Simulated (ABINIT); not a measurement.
The system is NdSb.

```
CELL_PARAMETERS angstrom
0.00000 3.16900 3.16900
3.16900 0.00000 3.16900
3.16900 3.16900 0.00000
ATOMIC_POSITIONS crystal
Nd 0.00000 0.00000 0.00000
Sb 0.50000 0.50000 0.50000
```

Base run:

```yaml
Program: ABINIT 10.8.3 (patched build)
Functional: LDA
Potentials_or_basis: JTH PAW LDA v2.0
Cutoff: 680 eV
k_mesh: 6 × 6 × 6
Occupations: fermi-dirac, width 0.05 eV
Spin: collinear spin, ferromagnetic start
Starting_moments: "[3.0, 0.0] μB"
```

Its results: band gap on the k mesh none (metal or under the smearing width); pressure -2.9 GPa; net moment 3.11 μB per cell; site moments Nd +3.14; Sb -0.09 μB.

Q: The run is repeated on the same cell with these changes: k mesh from 6 × 6 × 6 to 4 × 4 × 4. What comes out?

A: Band gap on the k mesh none (metal or under the smearing width); pressure -2.5 GPa; net moment 3.11 μB per cell; site moments Nd +3.14; Sb -0.08 μB.

Caveats: some runs use coarse meshes; the magnetic or orbital state may not be the lowest; spin-orbit coupling is left out, which moves the levels of the heavy elements; without U or exact exchange the f levels are misplaced, which can close gaps and shift moments and volumes.

Of two timed runs behind this (LDA single point; inputs of 2 atoms), the shorter needed 59 s of wall time and the longer 2.4 min, on one thread of Arm Neoverse V1. Launch command: `abinit run.abi > log 2>&1`. The hosts were shared with other jobs.
